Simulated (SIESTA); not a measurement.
## NaGdS2 under changes of volume

One of the cells (22.650 Å³/atom); the others are scaled copies at fixed shape and fractional positions:

```
CELL_PARAMETERS angstrom
1.99343 1.15091 6.58153
-1.99343 1.15091 6.58153
0.00000 -2.30182 6.58153
ATOMIC_POSITIONS crystal
Gd 0.50000 0.50000 0.50000
S 0.75668 0.75668 0.75668
S 0.24332 0.24332 0.24332
Na 0.00000 0.00000 0.00000
```

| Quantity | Value |
| --- | --- |
| Program | SIESTA 5.4.2 |
| Functional | PBEsol |
| Potentials or basis | PseudoDojo 0.4 standard with PseudoDojo 3+ lanthanides (4f in the core) (PBE and PBEsol files) |
| Basis | DZP (energy shift 0.003 Ry; two zetas on semicore shells) |
| Grid cutoff | 800 Ry |
| Energy shift | 0.003 Ry |
| k mesh | 6 × 6 × 6 |
| Occupations | fermi-dirac, width 0.05 eV |
| Spin | collinear spin, ferromagnetic start |
| Starting moments | [7.0, 0.0, 0.0, 0.0] μB |

```tsv
volume (Å³/atom)	energy over the lowest point (meV/atom)	pressure (GPa)	gap on the mesh (eV)	largest force (eV/Å)
21.725	?	?	?	?
22.187	2.87	1.8	1.94	0.245
22.650	0.00	0.3	1.97	0.097
23.112	1.16	-1.0	2.00	0.039
23.574	5.94	-2.2	2.03	0.165
```

**Question.** What does the run at 21.725 Å³/atom give?

**Answer.** Energy over the lowest point 10.22 meV/atom; pressure 3.4 GPa; gap on the mesh 1.90 eV; largest force 0.404 eV/Å.

Worked out: A Birch-Murnaghan fit of order 2 (a polynomial in V^(-2/3)) to the other rows has its minimum at 22.74 Å³/atom with B0 = V·E''(V) = 67 GPa at fixed shape and positions, which overstates the stiffness. It gives 10.18 meV/atom at 21.725 Å³/atom, against the run's 10.22, and -dE/dV = 3.4 GPa, against 3.4. A straight line through the other rows of the gap, of slope 1.48 eV per unit of ln V, extrapolates to 1.91 eV, against the run's 1.90.

Energies are extrapolated to zero smearing.


A mesh can miss the band edges.

Cost: 5 timed runs behind this (PBEsol single point; inputs of 4 atoms) took 9.7 to 11 min of wall time each (median 10 min), on one thread of Arm Neoverse V1. Launch command: `siesta < NaGdS2.fdf > NaGdS2.out 2>&1`. The hosts were shared with other jobs.
